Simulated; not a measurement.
Crystal: Zr2Rh.

```
Rh Zr
1.0
    -3.24800    3.24800    2.80250
     3.24800   -3.24800    2.80250
     3.24800    3.24800   -2.80250
Rh Zr
2 4
Direct
  0.75000 0.75000 0.00000
  0.25000 0.25000 0.00000
  0.83330 0.66670 0.50000
  0.33330 0.83330 0.16660
  0.16670 0.33330 0.50000
  0.66670 0.16670 0.83340
```

- Program: an electronic-structure code
- Task: single point
- Functional: PBE
- Potentials or basis: built-in PAW
- Cutoff: 420 eV (not typed: the program's choice for these potentials)
- k mesh: 6 × 6 × 6
- Occupations: fermi-dirac, width 0.05 eV
- Spin: no spin polarisation

On this cell: pressure 2.1 GPa; largest force 0.200 eV/Å; band gap on the k mesh none (metal or under the smearing width).

The same run follows on a disturbed copy (atoms moved at random, drawn with an rms of 0.05 Å):

```xyz
6
Lattice="-3.2480 3.2480 2.8025 3.2480 -3.2480 2.8025 3.2480 3.2480 -2.8025" Properties=species:S:1:pos:R:3 pbc="T T T"
Rh   -0.0289   -0.0109    4.1983
Rh   -0.0139   -0.0210    1.3638
Zr    1.0297    2.2077    2.7701
Zr    2.1028   -1.0507    2.7897
Zr    2.1709    1.0900   -0.0271
Zr    1.0758    4.2885    0.0045
```

What does the disturbed cell give?

The energy (extrapolated to zero smearing) moves by +3.1 meV/atom; pressure 1.9 GPa; largest force 0.381 eV/Å; band gap on the k mesh none (metal or under the smearing width).

Forces in eV/Å, atoms in the order of the input:
```
Rh   0.078  0.109 -0.099
Rh  -0.038  0.188  0.122
Zr  -0.015 -0.148  0.098
Zr   0.375 -0.067  0.005
Zr  -0.187 -0.160  0.048
Zr  -0.212  0.079 -0.175
```

Stress tensor (GPa, compression positive):
```
 1.99 -0.23  0.03
-0.23  1.77  0.06
 0.03  0.06  1.82
```

Caveats: the cell's inner coordinates are idealised or old, which leaves forces on the atoms.

Of two timed runs behind this (PBE single point; inputs of 6 atoms), the shorter took 4.7 s of wall time and the longer 38 s, on 2 threads of Arm Neoverse V1. Launch command: `dft run input.yaml --threads 2 --pin off --max-ram 5120MiB --backend cpu --events-out ev --progress --plain --runs-dir out`. The hosts were shared, so the times are rough. The program was a development build.
